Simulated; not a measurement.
# ZrMo2O8: a single-point run

Aim: the field gradients at the nuclei of ZrMo2O8, from a sound single-point run.

Method: DFT, PBE, plane-wave PAW, default files, scalar-relativistic.

## Step 1: The structure to begin with

The structure is monoclinic, space group C2/c (No. 15). The conventional cell has a = 11.433 Å, b = 7.935 Å, c = 7.460 Å, α = 90.00°, β = 122.32°, γ = 90.00°. Around Zr (site symmetry 2) lie 8 O at 2.12 to 2.31 Å. Mo (site symmetry 1) is surrounded by 5 O at 1.68 to 2.04 Å. Around O (site symmetry 1) lie 1 Mo at 1.68 Å. Around O (site symmetry 1) lie 2 Mo at 1.99 to 2.04 Å and 1 Zr at 2.12 Å. O (site symmetry 1) has 1 Mo at 1.76 Å and 1 Zr at 2.14 Å as nearest neighbours. O (site symmetry 1) is surrounded by 1 Mo at 1.86 Å and 2 Zr at 2.22 to 2.31 Å.

Coordinates:

```xyz
22
Lattice="5.7165 -3.9675 0.0000 5.7165 3.9675 0.0000 -3.9885 0.0000 6.3043" Properties=species:S:1:pos:R:3 pbc="T T T"
Zr    4.7194    3.8263    1.5761
Zr    2.7251   -3.8263    4.7282
Mo    7.1456   -1.7513    1.6246
Mo    2.2931   -1.7513    1.5275
Mo    0.2989    1.7513    4.6797
Mo    5.1514    1.7513    4.7767
O     6.5259   -0.2976    1.0572
O     2.9128   -0.2976    2.0949
O     0.9186    0.2976    5.2470
O     4.5317    0.2976    4.2094
O     5.7207   -2.6701    2.7600
O     3.7180   -2.6701    0.3921
O     1.7238    2.6701    3.5443
O     3.7265    2.6701    5.9121
O     3.1575    2.3829    1.3359
O     6.2812    2.3829    1.8163
O     4.2870   -2.3829    4.9684
O     1.1633   -2.3829    4.4880
O     6.4616   -3.0566    0.4867
O     2.9772   -3.0566    2.6654
O     0.9830    3.0566    5.8176
O     4.4673    3.0566    3.6388
```

## Step 2: The run

input.yaml reads:

```yaml
crystal:
  lattice:
    - [5.7165, -3.9675, 0.0]
    - [5.7165, 3.9675, 0.0]
    - [-3.9884693718, 0.0, 6.3042614215]
  atoms:
    - { symbol: Zr, position: [0.0178, 0.9822, 0.25] }
    - { symbol: Zr, position: [0.9822, 0.0178, 0.75] }
    - { symbol: Mo, position: [0.9356, 0.4942, 0.2577] }
    - { symbol: Mo, position: [0.5058, 0.0644, 0.2423] }
    - { symbol: Mo, position: [0.0644, 0.5058, 0.7423] }
    - { symbol: Mo, position: [0.4942, 0.9356, 0.7577] }
    - { symbol: O, position: [0.6668, 0.5918, 0.1677] }
    - { symbol: O, position: [0.4082, 0.3332, 0.3323] }
    - { symbol: O, position: [0.3332, 0.4082, 0.8323] }
    - { symbol: O, position: [0.5918, 0.6668, 0.6677] }
    - { symbol: O, position: [0.9896, 0.3166, 0.4378] }
    - { symbol: O, position: [0.6834, 0.0104, 0.0622] }
    - { symbol: O, position: [0.0104, 0.6834, 0.5622] }
    - { symbol: O, position: [0.3166, 0.9896, 0.9378] }
    - { symbol: O, position: [0.0498, 0.6504, 0.2119] }
    - { symbol: O, position: [0.3496, 0.9502, 0.2881] }
    - { symbol: O, position: [0.9502, 0.3496, 0.7881] }
    - { symbol: O, position: [0.6504, 0.0498, 0.7119] }
    - { symbol: O, position: [0.9773, 0.2069, 0.0772] }
    - { symbol: O, position: [0.7931, 0.0227, 0.4228] }
    - { symbol: O, position: [0.0227, 0.7931, 0.9228] }
    - { symbol: O, position: [0.2069, 0.9773, 0.5772] }
kpoints:
  mp_grid: { grid: [4, 4, 4] }
scf:
  occupations: { method: fixed }
  max_iter: 80
hamiltonian:
  xc: pbe
  pseudopotentials: { kind: paw }
output:
  forces: true
  stress: true
  populations: true
  efg:
    quadrupole_moments_barn: { Zr: -0.176, Mo: -0.022, O: -0.02558 }
    contact_densities: true
```

Command:

```bash
> dft run input.yaml --threads 1 --pin off --max-ram 3072MiB --backend cpu --events-out ev --progress --plain --runs-dir out
```

What it wrote:

```text
Warning: RAYON_NUM_THREADS=1 ignored (pool sized by the plan → 1); use --threads N
Zr, Mo: output.efg is read without spin–orbit coupling, which moves field gradients at and beside such atoms by some per cent and up to a factor of two; PAW files take it under magnetization.noncollinear and magnetization.spin_orbit
Engine: dft, aarch64-unknown-linux-gnu
Pseudopotentials: kind: paw
Pseudopotential: Zr, paw, valence charge 12, recommended cutoff 420 eV (normal), Zr.paw
Pseudopotential: Mo, paw, valence charge 14, recommended cutoff 420 eV (normal), Mo.paw
Pseudopotential: O, paw, valence charge 6, recommended cutoff 420 eV (normal), O.paw
Functional definition: PBE
  parameter kappa = 0.804
  parameter beta = 0.06672455060314922
  exchange = pbe_x(kappa = kappa, mu = beta*pi^2/3)
  correlation = pbe_c(beta = beta)
Crystal: 22 atoms, lattice volume = 285.964 Å³
Basis set: ecut = 420 eV, 5603 PW (Γ), exchange–correlation on 96×96×100 points (8 copies of the dense FFT grid, shifted against one another)
Bands: 110, of which v1, the nominal top of the filled ones, is band 88 counted from 1 (87 counted from 0)
Symmetry: 4 space group operations
Space group: C2/c (ITA 15), of the structure as read, at distance tolerance 6.6e-5 Å
k-points: 24 of 64
Non-local potential: Zr, projectors of the file, l = 0: 3, l = 1: 2, l = 2: 2, l = 3: 2
Non-local potential: Mo, projectors of the file, l = 0: 3, l = 1: 2, l = 2: 2, l = 3: 1
Non-local potential: O, projectors of the file, l = 0: 2, l = 1: 2, l = 2: 1
PAW form: soft (Blöchl's): semilocal exchange-correlation on the pseudo side does not see the compensation charge
PAW one-centre angular grid: Zr, 590 points (default); XC on 64 Gauss nodes
PAW one-centre angular grid: Mo, 590 points (default); XC on 64 Gauss nodes
PAW one-centre angular grid: O, 110 points (default); XC on 64 Gauss nodes
Initial density: superposition of atomic densities (neutral atoms: chi_scale 0, normalization atom), corrected by the library's trained network
Initial wavefunctions: pseudopotential atomic-orbital guess
Functional: x = pbe(κ = 0.804, μ = 0.2195149727645171), c = pbe(β = 0.06672455060314922)
SCF iter   1: F=—  HF=-37282.744550 eV  |F-HF|=—  |Δ(HF+E_count)|=         —  Δρ=7.16e-3  dr2=1.11e-1  ethr=1.77e-3  ⟨swp⟩=5.0  Hψ=9366  notcnv=0  defer=463
preconditioner: auto → Resta (q_TF=auto, 2.516 Å⁻¹)  ε∞=5.2  [insulator: Δε(μ)=2.996 eV  Ē_g=12.691 eV  n_scr=66 (ndim 8)  ℏωp=26.0 eV  f_vac=0.131  ε∞_Penn≈5.2]
SCF iter   2: F=—  HF=-37282.738493 eV  |F-HF|=—  |Δ(HF+E_count)|=   6.06e-3  Δρ=4.51e-3  dr2=3.54e-2  ethr=6.33e-5  ⟨swp⟩=2.0  Hψ=4569  notcnv=0  defer=479
SCF iter   3: F=—  HF=-37282.735153 eV  |F-HF|=—  |Δ(HF+E_count)|=   3.34e-3  Δρ=2.14e-3  dr2=8.39e-3  ethr=2.01e-5  ⟨swp⟩=2.0  Hψ=3564  notcnv=0  defer=479
SCF iter   4: F=—  HF=-37282.735659 eV  |F-HF|=—  |Δ(HF+E_count)|=   5.07e-4  Δρ=8.31e-4  dr2=2.12e-3  ethr=4.77e-6  ⟨swp⟩=2.0  Hψ=3357  notcnv=0  defer=480
SCF iter   5: F=—  HF=-37282.735618 eV  |F-HF|=—  |Δ(HF+E_count)|=   4.10e-5  Δρ=2.13e-4  dr2=2.78e-4  ethr=1.20e-6  ⟨swp⟩=2.0  Hψ=3358  notcnv=0  defer=432
SCF iter   6: F=—  HF=-37282.735675 eV  |F-HF|=—  |Δ(HF+E_count)|=   5.68e-5  Δρ=1.01e-4  dr2=4.24e-5  ethr=1.58e-7  ⟨swp⟩=2.0  Hψ=3243  notcnv=0  defer=432
SCF iter   7: F=—  HF=-37282.735672 eV  |F-HF|=—  |Δ(HF+E_count)|=   2.67e-6  Δρ=6.37e-5  dr2=1.17e-5  ethr=2.41e-8  ⟨swp⟩=2.0  Hψ=3534  notcnv=0  defer=432
SCF iter   8: F=—  HF=-37282.735674 eV  |F-HF|=—  |Δ(HF+E_count)|=   1.83e-6  Δρ=2.25e-5  dr2=1.15e-6  ethr=6.68e-9  ⟨swp⟩=2.0  Hψ=3340  notcnv=0  defer=432
SCF iter   9: F=—  HF=-37282.735676 eV  |F-HF|=—  |Δ(HF+E_count)|=   1.44e-6  Δρ=1.07e-5  dr2=3.01e-7  ethr=6.52e-10  ⟨swp⟩=2.0  Hψ=3380  notcnv=0  defer=432
SCF iter  10: F=-37282.735676 eV  HF=-37282.735676 eV  |F-HF|=3.52e-9  |Δ(HF+E_count)|=   6.06e-8  Δρ=4.88e-6  dr2=6.36e-8  ethr=5.68e-11  ⟨swp⟩=11.0  Hψ=12146  notcnv=0
SCF 1 converged in 10 iterations: F = -37282.735676 eV  dr2 = 6.36e-8
SCF converged after 10 iterations
Free energy (F): -37282.735676 eV
Harris-Foulkes:  -37282.735676 eV  (|F-HF|=3.52e-9)
Internal energy: -37282.735676 eV  (E = F + TS)
E sigma→0 (E₀):  -37282.735676 eV
Fermi energy:    6.532777 eV
--- Per-component energies (eV) ---
  E_band       = -1437.233161
  E_kinetic    = 5222.283417
  E_local      = -14615.241081  (includes V_loc(G=0)·N_el)
  E_nonlocal   = 1479.837954
  E_hartree    = 5284.676733
  E_xc         = -2232.906758
  E_vxc        = -2796.669163  (∫ρ·V_xc dr)
  E_paw        = -21233.687067  (= ΣΔE_a)
  E_vpaw       = -1296.835804  (= ΣTr[D̂ρ^β])
  E_aug_tail   = 0.039317  (compensation charges beyond the density's cutoff)
  E_ewald      = -11187.738190
  E_smearing   = -0.000000  (= −TS)
  E_closure    = 0.000000  (closes the sum)
  Σ components = -37282.735676   (vs F -37282.735676, Δ=0.00e0)
--- Forces (eV/Å), atoms counted from 1 ---
  atom   1  Zr     0.00000000    -0.21140026     0.00000000
  atom   2  Zr     0.00000000     0.21140026    -0.00000000
  atom   3  Mo    -0.27647584    -0.32872460     0.15795574
  atom   4  Mo     0.27647584    -0.32872460    -0.15795574
  atom   5  Mo     0.27647584     0.32872460    -0.15795574
  atom   6  Mo    -0.27647584     0.32872460     0.15795574
  atom   7  O     -0.29817787     0.58294746    -0.23045911
  atom   8  O      0.29817787     0.58294746     0.23045911
  atom   9  O      0.29817787    -0.58294746     0.23045911
  atom  10  O     -0.29817787    -0.58294746    -0.23045911
  atom  11  O      0.00538204     0.05046849     0.06000092
  atom  12  O     -0.00538204     0.05046849    -0.06000092
  atom  13  O     -0.00538204    -0.05046849    -0.06000092
  atom  14  O      0.00538204    -0.05046849     0.06000092
  atom  15  O      0.77517260    -0.02314014    -0.13581725
  atom  16  O     -0.77517260    -0.02314014     0.13581725
  atom  17  O     -0.77517260     0.02314014     0.13581725
  atom  18  O      0.77517260     0.02314014    -0.13581725
  atom  19  O     -0.02743697    -0.07419834    -0.06902209
  atom  20  O      0.02743697    -0.07419834     0.06902209
  atom  21  O      0.02743697     0.07419834     0.06902209
  atom  22  O     -0.02743697     0.07419834    -0.06902209
  max |Σ_I F_I| component: 0.00e0 eV/Å
--- Stress (GPa, compression-positive) ---
        7.205758       0.000000      -0.154294
        0.000000       5.954637      -0.000000
       -0.154293      -0.000000       5.577887
  P = ⅓ Tr σ = 6.2461 GPa (62.461 kbar)
--- PAW observables at the nuclei: V_zz in 10²¹ V/m², potentials from the cell's mean, atoms counted from 1 ---
  atom   1  Zr V_zz =    +4.275354   η = 0.7641   by run symmetry: allowed   C_q = -18.1945 MHz
            electrostatic potential = -5920.967159 V   contact ρ = 490526.046760 e/Å³
  atom   2  Zr V_zz =    +4.275354   η = 0.7641   by run symmetry: allowed   C_q = -18.1945 MHz
            electrostatic potential = -5920.967159 V   contact ρ = 490526.046760 e/Å³
  atom   3  Mo V_zz =   -14.722957   η = 0.6490   by run symmetry: allowed   C_q = +7.8320 MHz
            electrostatic potential = -6347.013932 V   contact ρ = 595298.207357 e/Å³
  atom   4  Mo V_zz =   -14.722957   η = 0.6490   by run symmetry: allowed   C_q = +7.8320 MHz
            electrostatic potential = -6347.013932 V   contact ρ = 595298.207357 e/Å³
  atom   5  Mo V_zz =   -14.722957   η = 0.6490   by run symmetry: allowed   C_q = +7.8320 MHz
            electrostatic potential = -6347.013932 V   contact ρ = 595298.207357 e/Å³
  atom   6  Mo V_zz =   -14.722957   η = 0.6490   by run symmetry: allowed   C_q = +7.8320 MHz
            electrostatic potential = -6347.013932 V   contact ρ = 595298.207357 e/Å³
  atom   7  O  V_zz =    +1.973775   η = 0.4020   by run symmetry: allowed   C_q = -1.2208 MHz
            electrostatic potential = -623.021418 V   contact ρ = 2161.947688 e/Å³
  atom   8  O  V_zz =    +1.973775   η = 0.4020   by run symmetry: allowed   C_q = -1.2208 MHz
            electrostatic potential = -623.021418 V   contact ρ = 2161.947688 e/Å³
  atom   9  O  V_zz =    +1.973775   η = 0.4020   by run symmetry: allowed   C_q = -1.2208 MHz
            electrostatic potential = -623.021418 V   contact ρ = 2161.947688 e/Å³
  atom  10  O  V_zz =    +1.973775   η = 0.4020   by run symmetry: allowed   C_q = -1.2208 MHz
            electrostatic potential = -623.021418 V   contact ρ = 2161.947688 e/Å³
  atom  11  O  V_zz =    -3.391151   η = 0.8740   by run symmetry: allowed   C_q = +2.0975 MHz
            electrostatic potential = -623.198758 V   contact ρ = 2157.096217 e/Å³
  atom  12  O  V_zz =    -3.391151   η = 0.8740   by run symmetry: allowed   C_q = +2.0975 MHz
            electrostatic potential = -623.198758 V   contact ρ = 2157.096217 e/Å³
  atom  13  O  V_zz =    -3.391151   η = 0.8740   by run symmetry: allowed   C_q = +2.0975 MHz
            electrostatic potential = -623.198758 V   contact ρ = 2157.096217 e/Å³
  atom  14  O  V_zz =    -3.391151   η = 0.8740   by run symmetry: allowed   C_q = +2.0975 MHz
            electrostatic potential = -623.198758 V   contact ρ = 2157.096217 e/Å³
  atom  15  O  V_zz =    -4.214774   η = 0.2157   by run symmetry: allowed   C_q = +2.6069 MHz
            electrostatic potential = -623.178152 V   contact ρ = 2158.962492 e/Å³
  atom  16  O  V_zz =    -4.214774   η = 0.2157   by run symmetry: allowed   C_q = +2.6069 MHz
            electrostatic potential = -623.178152 V   contact ρ = 2158.962492 e/Å³
  atom  17  O  V_zz =    -4.214774   η = 0.2157   by run symmetry: allowed   C_q = +2.6069 MHz
            electrostatic potential = -623.178152 V   contact ρ = 2158.962492 e/Å³
  atom  18  O  V_zz =    -4.214774   η = 0.2157   by run symmetry: allowed   C_q = +2.6069 MHz
            electrostatic potential = -623.178152 V   contact ρ = 2158.962492 e/Å³
  atom  19  O  V_zz =    -4.305889   η = 0.9769   by run symmetry: allowed   C_q = +2.6633 MHz
            electrostatic potential = -623.314097 V   contact ρ = 2157.608917 e/Å³
  atom  20  O  V_zz =    -4.305889   η = 0.9769   by run symmetry: allowed   C_q = +2.6633 MHz
            electrostatic potential = -623.314097 V   contact ρ = 2157.608917 e/Å³
  atom  21  O  V_zz =    -4.305889   η = 0.9769   by run symmetry: allowed   C_q = +2.6633 MHz
            electrostatic potential = -623.314097 V   contact ρ = 2157.608917 e/Å³
  atom  22  O  V_zz =    -4.305889   η = 0.9769   by run symmetry: allowed   C_q = +2.6633 MHz
            electrostatic potential = -623.314097 V   contact ρ = 2157.608917 e/Å³
--- Band table (eV; the first three rows and the last of 24) ---
  k-point 0: bands = ["-54.4248", "-54.4243", "-54.4173", "-54.4168", "-40.9247", "-40.9155", "-28.8995", "-28.8971", "-28.8848", "-28.8820", "-28.7221", "-28.7191", "-28.7028", "-28.6985", "-28.5444", "-28.5389", "-28.4456", "-28.4444", "-19.1490", "-19.1232", "-19.1196", "-19.0861", "-19.0786", "-18.8765", "-11.0965", "-10.6289", "-10.1629", "-10.0518", "-9.7861", "-9.6834", "-9.6171", "-9.6016", "-9.5391", "-9.4713", "-9.4405", "-9.3754", "-9.3642", "-9.2929", "-9.2030", "-9.1899", "1.4046", "1.4779", "1.6333", "1.7000", "1.7128", "1.7870", "1.9456", "2.2200", "2.4051", "2.4140", "2.5841", "2.6884", "2.7433", "2.7574", "2.9367", "2.9920", "3.2050", "3.2873", "3.5352", "3.5625", "3.9473", "4.0005", "4.0113", "4.2406", "4.2798", "4.3104", "4.3768", "4.5777", "4.6012", "4.7133", "4.8237", "5.0029", "5.0930", "5.1510", "5.2538", "5.4259", "5.4645", "5.6110", "5.7376", "5.7736", "5.8257", "6.0847", "6.1229", "6.1505", "6.2717", "6.3903", "6.4396", "6.4480", "9.5189", "9.8623", "10.0188", "10.0434", "10.3871", "10.5483", "10.7535", "10.8237", "11.0334", "11.2359", "11.4557", "11.5407", "11.9120", "12.3525", "12.6691", "12.7050", "12.9737", "13.1110", "13.1813", "13.3005", "13.4335", "13.4559"]
[... 3 lines left out ...]
--- Löwdin populations: 22 sites ---
  site symbol       q [e]
     0     Zr     10.5027
     1     Zr     10.5027
     2     Mo     12.3384
     3     Mo     12.3384
     4     Mo     12.3384
     5     Mo     12.3384
     6      O      6.3885
     7      O      6.3885
     8      O      6.3885
     9      O      6.3885
    10      O      6.6652
    11      O      6.6652
    12      O      6.6652
    13      O      6.6652
    14      O      6.5105
    15      O      6.5105
    16      O      6.5105
    17      O      6.5105
    18      O      6.6140
    19      O      6.6140
    20      O      6.6140
    21      O      6.6140
  spilling = 0.005275 (of n_electrons = 176.000000)
```

Run time: 2.3 min. Hardware: 1 thread of Arm Neoverse N1, shared host; peak memory 0.92 GiB.

## Step 3: A second look at the input

The run converged and reported no error, with warnings (gradients without spin orbit). Convergence says nothing about whether the input makes sense.

Fixed occupations are right only where a gap separates filled from empty bands at every k-point. This system has one (2.99 eV on the mesh), so they are sound here.

The occupations need no remedy; a run with other occupations serves as a check.

## Step 4: A check with that setting changed

Other changes include scf.max_iter.

Changes to input.yaml since step 2:

```diff
@@ -31,4 +31,3 @@
 scf:
-  occupations: { method: fixed }
-  max_iter: 80
+  occupations: { method: fermi_dirac, width: 0.02 }
 hamiltonian:
```

Command:

```bash
> dft run input.yaml --threads 1 --pin off --max-ram 3072MiB --backend cpu --events-out ev --progress --plain --runs-dir out
```

Excerpt of the output:

```text
[...]
Basis set: ecut = 420 eV, 5603 PW (Γ), exchange–correlation on 96×96×100 points (8 copies of the dense FFT grid, shifted against one another)
[...]
k-points: 24 of 64
[...]
SCF iter   1: F=—  HF=-37282.742987 eV  |F-HF|=—  |Δ(HF+E_count)|=         —  Δρ=7.19e-3  dr2=1.13e-1  ethr=1.77e-3  ⟨swp⟩=6.6  Hψ=9369  notcnv=0  defer=203
preconditioner: auto → Resta (q_TF=auto, 2.516 Å⁻¹)  ε∞=5.2  [insulator: Δε(μ)=2.996 eV  Ē_g=12.678 eV  σ=0.020 eV  W_gap=1.00  n_scr=66 (ndim 8)  ℏωp=26.0 eV  f_vac=0.131  D(μ)=0.00/eV (n_scr^D=0)  ε∞_Penn≈5.2]
SCF iter   2: F=—  HF=-37282.738446 eV  |F-HF|=—  |Δ(HF+E_count)|=   4.54e-3  Δρ=4.52e-3  dr2=3.53e-2  ethr=6.44e-5  ⟨swp⟩=2.0  Hψ=4617  notcnv=0  defer=432
[...]
SCF iter   9: F=—  HF=-37282.735676 eV  |F-HF|=—  |Δ(HF+E_count)|=   1.42e-6  Δρ=1.22e-5  dr2=3.84e-7  ethr=6.31e-10  ⟨swp⟩=2.0  Hψ=3584  notcnv=0  defer=432
SCF iter  10: F=-37282.735676 eV  HF=-37282.735676 eV  |F-HF|=1.67e-8  |Δ(HF+E_count)|=   1.54e-8  Δρ=3.87e-6  dr2=3.93e-8  ethr=5.68e-11  ⟨swp⟩=8.4  Hψ=11467  notcnv=0
[...]
SCF converged after 10 iterations
Free energy (F): -37282.735676 eV
[...]
E sigma→0 (E₀):  -37282.735676 eV
Fermi energy:    8.031802 eV
[...]
  P = ⅓ Tr σ = 6.2461 GPa (62.461 kbar)
[...]
```

Wall time 2.3 min (1 thread of Arm Neoverse N1, shared host); peak memory 0.91 GiB.

The printed gradients, by site:

| site | atoms | first shell | V_zz (10²¹ V/m²) | η | C_Q (MHz) |
| --- | --- | --- | --- | --- | --- |
| Zr | 1, 2 | 8 O at 2.12–2.31 Å | 4.28 | 0.76 | -18.2 (⁹¹Zr) |
| Mo | 3, 4, 5, 6 | 5 O at 1.68–2.04 Å | -14.72 | 0.65 | 7.83 (⁹⁵Mo) |
| O7 | 7, 8, 9, 10 | 1 Mo at 1.68 Å; also 1 Mo at 2.96 Å | 1.97 | 0.40 | -1.22 (¹⁷O) |
| O11 | 11, 12, 13, 14 | 2 Mo at 1.99–2.04 Å, 1 Zr at 2.12 Å | -3.39 | 0.87 | 2.10 (¹⁷O) |
| O15 | 15, 16, 17, 18 | 1 Mo at 1.76 Å, 1 Zr at 2.14 Å, angle 140°; also 1 Mo at 3.23 Å | -4.21 | 0.22 | 2.61 (¹⁷O) |
| O19 | 19, 20, 21, 22 | 1 Mo at 1.86 Å, 2 Zr at 2.22–2.31 Å; also 1 Mo at 3.25 Å | -4.31 | 0.98 | 2.66 (¹⁷O) |

Conventions: |V_zz| ≥ |V_yy| ≥ |V_xx|, η = (V_xx − V_yy)/V_zz, C_Q = eQV_zz/h. Quadrupole moments are those of Pyykkö's year-2017 table.

```
       run     ending       energy change  pressure (GPa)  gap (eV)  force (eV/Å)  cycles     time
 first try  converged  0.0 meV/atom (σ→0)             6.2      2.99          0.79      10  2.3 min
second try  converged                   0             6.2      2.99          0.79      10  2.3 min
```

## Step 5: What came out

| quantity | value |
| --- | --- |
| first try | converged, 10 SCF cycles |
| setting under test | occupations.method fixed, width left out |
| second try | converged, 10 SCF cycles |
| energy (zero set by the potentials) | -37282.7357 eV |
| pressure | 6.25 GPa |
| gap on the mesh | 2.99 eV |
| largest force | 0.787 eV/Å |
| largest V_zz in size | 14.72 × 10²¹ V/m² at Mo |

What this shows: Both runs end at the same energy: the doubtful setting did not spoil the result here. The largest force in the second run is 0.787 eV/Å, so the atoms are not at their relaxed places.

The gaps are Kohn-Sham values of a semilocal functional, not quasiparticle or optical gaps. Such gaps usually fall short of the measured ones.
